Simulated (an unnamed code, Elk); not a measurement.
## Core-level binding energy of Cd in CdCl$_{2}$

```yaml
crystal:
  lattice:
    - [1.92500, 1.11140, 5.82000]
    - [-1.92500, 1.11140, 5.82000]
    - [0.00000, -2.22280, 5.82000]
  atoms:
    - { symbol: Cd, position: [0.00000, 0.00000, 0.00000] }
    - { symbol: Cl, position: [0.25000, 0.25000, 0.25000] }
    - { symbol: Cl, position: [0.75000, 0.75000, 0.75000] }
```

The cell is entry 9009125 of the Crystallography Open Database, unrelaxed; the entry departs somewhat from later or room-temperature determinations.

Computed with Elk 11.2.3 (with local patches); functional PBE, scalar-relativistic. Settings: a Γ-centred 6×6×6 k mesh, Fermi–Dirac smearing of 0.027 eV, R·Kmax = 7, lmax = 8, sphere radii Cd 2.58, Cl 2.18 bohr, no spin polarisation. Methods: all-electron APW+lo with Dirac cores.

Elk's basis wasn't converged run by run; on seven test crystals its gaps without spin–orbit coupling lay within 0.04 eV of a second all-electron code.

Part or all of an electron is taken from a core state of atom 1 (Cd) and put into the lowest empty bands, so the cell stays neutral. The hole repeats at 3.9 Å and is shared by both spins, which makes its energy higher than that of a spin-polarised hole, most of all for deep s shells.

```json
{"hole": "0.25 in 3d5/2", "ground-state level below the valence top (eV)": "384.75", "ΔE per electron (eV)": "392.42", "level below the new Fermi level (eV)": "396.23", "valence charge drawn into the sphere (e)": "0.186"}
{"hole": "0.50 in 3d5/2", "ground-state level below the valence top (eV)": "384.75", "ΔE per electron (eV)": "396.11", "level below the new Fermi level (eV)": "403.48", "valence charge drawn into the sphere (e)": "?"}
{"hole": "1.00 in 3d5/2", "ground-state level below the valence top (eV)": "384.75", "ΔE per electron (eV)": "403.36", "level below the new Fermi level (eV)": "417.96", "valence charge drawn into the sphere (e)": "0.772"}
```

(1) What belongs in the row "0.50 in 3d5/2", column "valence charge drawn into the sphere (e)"?

(2) What does the unnamed code give on PAW files with a hole dataset, in the same cell and mesh (cutoff 420 eV, files made under PBE, valence without spin)?

(3) Replace the atom by In (the equivalent core). How alike is the screening?

Results:

(1) 0.380.

(2) 3d 405.48 eV. For p, d and f shells these are weighted means of the spin–orbit lines, which lie above the line of higher j. The two programs treat the hole's spin and the core's relativity in different ways, so their absolute values needn't agree.

(3) The sphere gains 0.810 e over the ground state, against 0.772 e of valence charge with the whole hole.

Wall times with 3 atoms in the input: unnamed code, 11 s, on one thread of Arm Neoverse N1. The times give a sense of scale. The hosts were shared, so the times are rough. The unnamed code was a development build.
